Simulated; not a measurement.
A run of the program is set up as follows.

File input.yaml:

```yaml
crystal:
  lattice:
    - [0.0, 2.179, 2.179]
    - [2.179, 0.0, 2.179]
    - [2.179, 2.179, 0.0]
  atoms:
    - { symbol: Si, position: [0.0, 0.0, 0.0] }
    - { symbol: C, position: [0.75, 0.75, 0.75] }
hamiltonian:
  xc: r2scan0
  pseudopotentials: { kind: paw }
kpoints:
  mp_grid: { grid: [5, 5, 5] }
  band_path:
    path:
      - [[0.0, 0.0, 0.0], [0.5, 0.0, 0.5], [0.5, 0.25, 0.75], [0.375, 0.375, 0.75], [0.0, 0.0, 0.0], [0.5, 0.5, 0.5], [0.625, 0.25, 0.625], [0.5, 0.25, 0.75], [0.5, 0.5, 0.5], [0.375, 0.375, 0.75]]
      - [[0.625, 0.25, 0.625], [0.5, 0.0, 0.5]]
    npoints: 4
scf:
  occupations: { method: fermi_dirac, width: 0.05 }
  n_extra_bands: 6
output:
  forces: true
  stress: true
  eigenvalues: true
  fatbands: false
```

Potentials or basis: built-in PAW.

Run with:

```sh
$ dft run input.yaml --threads 2 --pin off --max-ram 5632MiB --backend cpu --events-out ev --progress --plain --runs-dir out
```

(1) Estimate the pressure.

(2) Estimate the band gap along the path.

Results:

(1) -3.3 GPa.

(2) 3.18 eV, indirect (least direct gap 6.79 eV).

Caveat: the k mesh is coarse (spacing up to 0.50 Å⁻¹), so the values aren't converged, least of all with exact exchange; the PAW data sets come from PBE, with cores solved anew for the run's functional, which leaves a small shift of forces and pressure; the thresholds are loose for stress.

The r2SCAN0 band structure behind this (2 atoms in its input) needed 79 s of wall time on 2 threads of Intel Xeon at 2.7 GHz, with a peak memory of 0.59 GiB. The host was shared, so the time is rough. The program was a development build.
